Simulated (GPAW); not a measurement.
Runs of GPAW 26.7.0 on GaAs. Symmetry: F-43m, No. 216, cubic system. The conventional cell has a = 5.654 Å, b = 5.654 Å, c = 5.654 Å, α = 90.00°, β = 90.00°, γ = 90.00°. As (site symmetry -43m) has 4 Ga at 2.45 Å as nearest neighbours. Ga (site symmetry -43m) has 4 As at 2.45 Å as nearest neighbours. 

```tsv
task	level	potentials or basis	spin	cell	k mesh	smearing	band path	band points	spin axis theta (degrees)	spin axis phi (degrees)	optimizer	gap on the mesh (eV)	pressure (GPa)	relaxed volume (Å³/atom)
single point	PBE	GPAW PAW data sets (gpaw-data 1.2.1), pw	off	as given	8 × 8 × 8	gaussian 0.015 eV	-	-	-	-	-	0.59	4.3	-
band structure	revPBE	the program's PAW data sets (release 1.2.1) made for this functional, pw	off	as given	8 × 8 × 8	fermi-dirac 0.05 eV	GXWKGLUWLK,UX	60	-	-	-	(d)	(b)	-
single point	PBE	GPAW PAW data sets (gpaw-data 1.2.1), pw	off	as given	8 × 8 × 8	gaussian 0.013 eV	-	-	-	-	-	0.59	4.3	-
band structure	r2SCAN	GPAW PAW data sets (gpaw-data 1.2.1), pw	SOC, no magnetisation	as given	6 × 6 × 6	fermi-dirac 0.05 eV	GXWKGLUWLK,UX	80	54.7	45	-	(a)	1.0	-
relaxation of cell and atoms	PBE	GPAW PAW data sets (gpaw-data 1.2.1), pw	off	relaxed	8 × 8 × 8	fermi-dirac 0.05 eV	-	-	-	-	LBFGS	0.14	0.0	23.99
single point	PBE	GPAW PAW data sets (gpaw-data 1.2.1), pw	off	as given	8 × 8 × 8	gaussian 0.011 eV	-	-	-	-	-	0.59	4.3	-
relaxation of cell and atoms	revPBE	the program's PAW data sets (release 1.2.1) made for this functional, pw	off	relaxed	8 × 8 × 8	fermi-dirac 0.05 eV	-	-	-	-	FIRE	none	-0.3	24.65
band structure	LDA	the program's PAW data sets (release 1.2.1) made for this functional, pw	off	as given	8 × 8 × 8	fermi-dirac 0.05 eV	GXWKGLUWLK,UX	80	-	-	-	0.36	-0.9	-
relaxation of cell and atoms	LDA	the program's PAW data sets (release 1.2.1) made for this functional, pw	off	relaxed	8 × 8 × 8	fermi-dirac 0.05 eV	-	-	-	-	LBFGS	0.45	0.0	(c)
band structure	PBEsol	PAW data sets generated in the run's folder for this functional, pw	SOC, no magnetisation	as given	6 × 6 × 6	fermi-dirac 0.05 eV	GXWKGLUWLK,UX	80	0	0	-	0.39	1.3	-
relaxation of cell and atoms	BLYP	PAW data sets generated in the run's folder for this functional, pw	off	relaxed to 1 GPa	8 × 8 × 8	fermi-dirac 0.05 eV	-	-	-	-	LBFGS	none	1.0	-
single point	PBE	GPAW PAW data sets (gpaw-data 1.2.1), pw	off	as given	8 × 8 × 8	gaussian 0.014 eV	-	-	-	-	-	0.59	4.3	-
```

Alike in all rows: cutoff (eV) 600.

Estimate the missing entries.

(a) 0.96; (b) 5.8; (c) 22.32; (d) 0.68.

Caveats: the real-space grid changes only in steps as the cell moves (some runs); spin-orbit coupling was added after a scalar SCF, so levels and gaps hold it while energy, forces, pressure and moments don't (some runs); this program's spin-orbit splittings come out too wide for heavy elements (some runs); this crystal is a semiconductor, whose small gap the functional closes, so the metal is an error of the method (some runs); the PAW data sets were made with another functional, which shifts forces and pressure a little (some runs).

A k mesh can miss the band edges, and rows without SOC leave out spin-orbit coupling on As, Ga.

A gap of «none» marks a metal or a gap under the smearing width.

Time and hardware: 11 timed runs behind this (inputs of 2 atoms) took 8.4 to 76 s of wall time each (median 22 s), on one thread of Arm Neoverse V2. Among them: PBE single point (3 runs), 8.4 to 8.8 s each; LDA cell relaxation, 21 s; PBEsol band structure, 22 s; PBE cell relaxation, 31 s; BLYP cell relaxation, 32 s; revPBE cell relaxation, 76 s. The times give a sense of scale, and aren't a controlled comparison. The hosts were shared with other jobs, which can slow a run.
